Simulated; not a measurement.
SiO2: relaxation of cell and atoms with PBE

SiO2:

```
Si O
1.0
    -2.47729    2.47729    3.65567
     2.47729   -2.47729    3.65567
     2.47729    2.47729   -3.65567
Si O
2 4
Direct
  0.75000 0.25000 0.50000
  0.00000 0.00000 0.00000
  0.87500 0.02821 0.65321
  0.77821 0.12500 0.15321
  0.97179 0.62500 0.84679
  0.37500 0.22179 0.34679
```

The cell comes from a database or a generator and needn't be the stable form of this composition.

```
Program             : unnamed code
Task                : relaxation of cell and atoms
Functional          : PBE
Potentials or basis : built-in PAW
Cutoff              : 420 eV (not typed: the program's choice for these potentials)
k mesh              : 8 × 8 × 8
Occupations         : fermi-dirac, width 0.05 eV
Spin                : no spin polarisation
```

- Relaxed volume: 15.52 Å³/atom
- Relaxed cell: a = 5.120 Å, b = 5.120 Å, c = 5.120 Å, α = 121.21°, β = 121.21°, γ = 87.91°
- Space group after relaxing (to 0.05 Å): I-42d (No. 122)
- Energy gained by relaxing: 5.8 meV/atom
- Ionic steps: 8
- Pressure after relaxing: 0.0 GPa
- Band gap on the k mesh: 5.74 eV, direct

Forces on the atoms (eV/Å):
```
Si   0.000  0.000  0.000
Si   0.000  0.000  0.000
O    0.003  0.000  0.000
O    0.000  0.003  0.000
O    0.000 -0.003  0.000
O   -0.003  0.000  0.000
```

The path:
| step | energy change (eV) | largest force (eV/Å) | volume (Å³) |
| --- | --- | --- | --- |
| 1 | 0.0000 | 0.2707 | 89.74 |
| 2 | -0.0197 | 0.1370 | 90.97 |
| 3 | -0.0244 | 0.0006 | 92.33 |
| 4 | -0.0242 | 0.0037 | 92.39 |
| 5 | -0.0343 | 0.0036 | 92.39 |
| 6 | -0.0334 | 0.0090 | 92.80 |
| 7 | -0.0326 | 0.0028 | 93.12 |
| 8 | -0.0349 | 0.0028 | 93.12 |

Final structure:
```cif
data_structure
_symmetry_space_group_name_H-M 'P 1'
_symmetry_Int_Tables_number 1
_cell_length_a 5.1203
_cell_length_b 5.1203
_cell_length_c 5.1203
_cell_angle_alpha 121.213
_cell_angle_beta 121.213
_cell_angle_gamma 87.911
_cell_volume 93.12
loop_
_atom_site_label
_atom_site_type_symbol
_atom_site_fract_x
_atom_site_fract_y
_atom_site_fract_z
_atom_site_occupancy
Si1 Si 0.75000 0.25000 0.50000 1
Si2 Si 0.00000 0.00000 0.00000 1
O1 O 0.87500 0.03251 0.65751 1
O2 O 0.78251 0.12500 0.15751 1
O3 O 0.96749 0.62500 0.84249 1
O4 O 0.37500 0.21749 0.34249 1
```

Levels at points of the mesh, in eV from the valence-band top:
```csv
k point,band 12,band 13,band 14,band 15,band 16,band 17,band 18,band 19,band 20,band 21
"(0.00, 0.00, 0.00)",-1.59,-1.54,-0.66,0.00,0.00,5.74,8.74,10.25,10.31,10.31
"(0.00, 0.00, -0.50)",-2.04,-0.97,-0.97,-0.35,-0.35,8.91,8.91,10.03,10.03,10.96
"(0.00, -0.50, 0.00)",-1.60,-1.47,-0.79,-0.51,-0.13,7.94,8.84,9.60,10.03,10.58
"(-0.50, -0.50, -0.50)",-2.05,-1.43,-1.43,-0.33,-0.33,8.74,8.74,10.19,10.19,11.31
```

Run time: 49 s on 2 threads of Arm Neoverse V1, with other jobs on the host, peak memory 0.38 GiB.

Caveat: the plane-wave basis is chosen anew once the cell has moved, so the energies of steps on either side of that aren't comparable; the pressure holds a Pulay correction of +0.5 GPa for the finite cutoff. A k mesh can miss the band edges.
